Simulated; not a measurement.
# HgTe: other elements on the same sites, part 2 of 2

The structure type of HgTe is kept and its elements are changed: Te → S. Wanted are volume, gap and formation energy of each.

DFT r2SCAN, scalar-relativistic, plane waves, PAW.

### Step 5. Relaxing cell and atoms (HgS)

The input, input.yaml:

```yaml
crystal:
  lattice:
    - [4.2690378821, 0.0, 0.0]
    - [-2.1345189411, 3.6970952556, 0.0]
    - [0.0, 0.0, 9.6462179812]
  atoms:
    - { symbol: Hg, position: [0.2534039959, 0.2534039959, 0.0] }
    - { symbol: Hg, position: [0.0, 0.7465960041, 0.6666666667] }
    - { symbol: Hg, position: [0.7465960041, 0.0, 0.3333333333] }
    - { symbol: S, position: [0.5287424335, 0.5287424335, 0.5] }
    - { symbol: S, position: [0.0, 0.4712575665, 0.1666666667] }
    - { symbol: S, position: [0.4712575665, 0.0, 0.8333333333] }
basis:
  ecutwfc: 500
kpoints:
  mp_grid: { grid: [6, 6, 4] }
hamiltonian:
  xc: r2scan
scf:
  occupations: { method: gaussian, width: 0.02 }
output:
  forces: true
  stress: true
  eigenvalues: true
relax:
  adjacent_minimum: "off"
  f_tol: 0.01
  max_steps: 60
  cell: { stress_tol: 0.1 }
```

Launch:

```
> dft run input.yaml --threads 1 --pin off --max-ram 2560MiB --backend cpu --events-out ev --progress --plain --runs-dir out
```

Log, cut to the lines that bear on the results:

```text
Warning: RAYON_NUM_THREADS=1 ignored (pool sized by the plan → 1); use --threads N
[...]
Pseudopotentials: kind: paw
Pseudopotential: Hg, paw, valence charge 20, recommended cutoff 500 eV (meta_gga), Hg.paw
Pseudopotential: S, paw, valence charge 6, recommended cutoff 500 eV (meta_gga), S.paw
Functional definition: r2SCAN
[...]
Crystal: 6 atoms, lattice volume = 152.247 Å³
Basis set: ecut = 500 eV, 3857 PW (Γ), exchange–correlation on 128×128×288 points (64 copies of the dense FFT grid, shifted against one another)
Bands: 47, of which v1, the nominal top of the filled ones, is band 39 counted from 1 (38 counted from 0)
Symmetry: 6 space group operations
Space group: P3121 (ITA 152), of the structure as read, at distance tolerance 5.3e-5 Å
k-points: 24 of 144 (time reversal used)
[...]
       -0.000000      -0.005799      -0.000000
       -0.000000      -0.000000      -0.007374
  P = ⅓ Tr σ = -0.0063 GPa (-0.063 kbar)
--- Band table (eV; the first three rows and the last of 24) ---
[...]
--- Relaxed structure (1 steps of the walk, 1 accepted, 1 SCFs on fresh bases) ---
  F+E_penalty+E_count = -44202.35323171 eV   max|allowed force component| = 3.552e-3 eV/Å   (the final SCF, on the basis selected at the relaxed cell)
  cell:  # Å, volume = 152.2466 Å³
    - [4.269037882090348, 2.8867577399929073e-11, 0.0]
    - [-2.134518941070174, 3.6970952555939247, 0.0]
    - [0.0, 0.0, 9.6462179812]
  atoms:
    - { symbol: Hg, position: [0.2534039959, 0.2534039959, 0.0] }
    - { symbol: Hg, position: [5.551115123125783e-17, 0.7465960041, 0.6666666666666666] }
    - { symbol: Hg, position: [0.7465960041, -1.6155871338926322e-27, 0.3333333333333333] }
    - { symbol: S, position: [0.5287424335000002, 0.5287424335, 0.49999999999999994] }
    - { symbol: S, position: [0.0, 0.4712575665, 0.16666666666666666] }
    - { symbol: S, position: [0.47125756649999995, 0.0, 0.8333333333333333] }
```

Run time: 52 s. Hardware: 1 thread of Intel Xeon Platinum 8259CL at 2.50GHz (Skylake/Cascade Lake), shared host; peak memory 0.77 GiB.

The steps of the relaxation:

```
step  energy from step 1 (eV/cell)  largest force component (eV/Å)  pressure (GPa)  volume (Å³)
   1                        0.0000                          0.0035           -0.01       152.25
   2                        0.0000                          0.0036           -0.01       152.25
```

Step 1 is the start. Step 2 repeats the geometry before it on a plane-wave basis chosen anew for that cell, so its energy need not be comparable with the rows above.

|  | before | after | change |
| --- | --- | --- | --- |
| a (Å) | 4.269 | 4.269 | 0.0 % |
| b (Å) | 4.269 | 4.269 | 0.0 % |
| c (Å) | 9.646 | 9.646 | 0.0 % |
| volume (Å³/atom) | 25.37 | 25.37 | 0.0 % |
| shortest distance (Å) | 2.372 | 2.372 | 0.0 % |
| space group (0.01 Å) | P3_121 | P3_121 | same |

The run keeps the 6 symmetry operations of the start, so it could not have lowered the symmetry.

### Step 6. The gap over the whole zone (HgS)

Changes to input.yaml since step 5:

```diff
@@ -16,2 +16,3 @@
   mp_grid: { grid: [6, 6, 4] }
+  band_path: { path: [VBM, CBM], npoints: 2 }
 hamiltonian:
@@ -24,6 +25,7 @@
   eigenvalues: true
-relax:
-  adjacent_minimum: "off"
-  f_tol: 0.01
-  max_steps: 60
-  cell: { stress_tol: 0.1 }
+checkpoint:
+  read: start.run
+  write: ck
+  compress: false
+  write_wavefunctions: false
+  write_every: 100000
```

Launch:

```
> dft run input.yaml --threads 1 --pin off --max-ram 2560MiB --backend cpu --events-out ev --progress --plain --runs-dir out
```

Log, cut to the lines that bear on the results:

```text
Warning: RAYON_NUM_THREADS=1 ignored (pool sized by the plan → 1); use --threads N
[...]
[... 4 set-up lines as earlier in the session ...]
[...]
Crystal: 6 atoms, lattice volume = 152.247 Å³
Basis set: ecut = 500 eV, 3857 PW (Γ), exchange–correlation on 128×128×288 points (64 copies of the dense FFT grid, shifted against one another)
Bands: 47, of which v1, the nominal top of the filled ones, is band 39 counted from 1 (38 counted from 0)
[... 2 set-up lines as earlier in the session ...]
k-points: 24 of 144 (time reversal used)
[...]
NSCF: frozen V_eff on 4 k-points
NSCF: frozen V_eff on 12 k-points
NSCF: frozen V_eff on 6 k-points
NSCF: frozen V_eff on 12 k-points
NSCF: frozen V_eff on 8 k-points
NSCF: frozen V_eff on 8 k-points
NSCF: frozen V_eff on 2 k-points
NSCF: frozen V_eff on 3 k-points
SCF converged after 3 iterations
Free energy (F): -44202.353232 eV
[...]
E sigma→0 (E₀):  -44202.353232 eV
Fermi energy:    8.404870 eV
[...]
--- Forces (eV/Å), atoms counted from 1 ---
  atom   1  Hg     0.00177556     0.00307535     0.00000000
  atom   2  Hg     0.00177556    -0.00307535     0.00000000
  atom   3  Hg    -0.00355111    -0.00000000    -0.00000000
  atom   4  S      0.00070508     0.00122124    -0.00000000
  atom   5  S      0.00070508    -0.00122124     0.00000000
  atom   6  S     -0.00141016    -0.00000000     0.00000000
[...]
--- Stress (GPa, compression-positive) ---
       -0.005811      -0.000000      -0.000000
       -0.000000      -0.005811      -0.000000
       -0.000000      -0.000000      -0.007389
  P = ⅓ Tr σ = -0.0063 GPa (-0.063 kbar)
--- Band table (eV; the first three rows and the last of 24) ---
[...]
```

Wall time 87 s (1 thread of Intel Xeon Platinum 8259CL at 2.50GHz (Skylake/Cascade Lake), shared host); peak memory 0.74 GiB.

start.run is the saved state of the run that this one goes on from.

bands.tsv puts the valence top at k = (0.000, 0.000, 0.286) and the conduction bottom at (0.000, 0.000, 0.000) (fractions of the reciprocal vectors), 1.926 eV apart.

### Step 7. Comparison

Lengths are those of the vectors of the cell that was run:

| swap | formula | volume (Å³/atom) | a (Å) | b (Å) | c (Å) | gap (eV) | space group | ΔH_f (eV/atom) |
| --- | --- | --- | --- | --- | --- | --- | --- | --- |
| none | HgTe | 32.76 | 4.675 | 4.675 | 10.386 | 0.96 i | P3_121 (152) | -0.167 |
| Te → S | HgS | 25.37 | 4.269 | 4.269 | 9.646 | 1.93 i | P3_121 (152) | -0.241 |

Lengths are those of the computed cell. Gaps are Kohn-Sham gaps over the whole zone (d direct, i indirect). ΔH_f is taken against the elements in their standard states, computed with the same functional; temperature and zero-point motion are left out.

### Step 8. Outcome

What follows sums up all 2 parts.

| quantity | value |
| --- | --- |
| Te → S (HgS) | 25.37 Å³/atom, gap 1.93 eV, ΔH_f -0.24 eV/atom |

Te → S changes the volume per atom by -22.6 %. Both keep a gap; it moves in HgS, from 0.96 to 1.93 eV. HgS has the lowest formation energy in this structure (-0.24 eV/atom). A negative value alone does not show stability: other structures and competing compounds were not computed. These runs have no spin-orbit coupling; with Hg, Te it would split and shift bands.
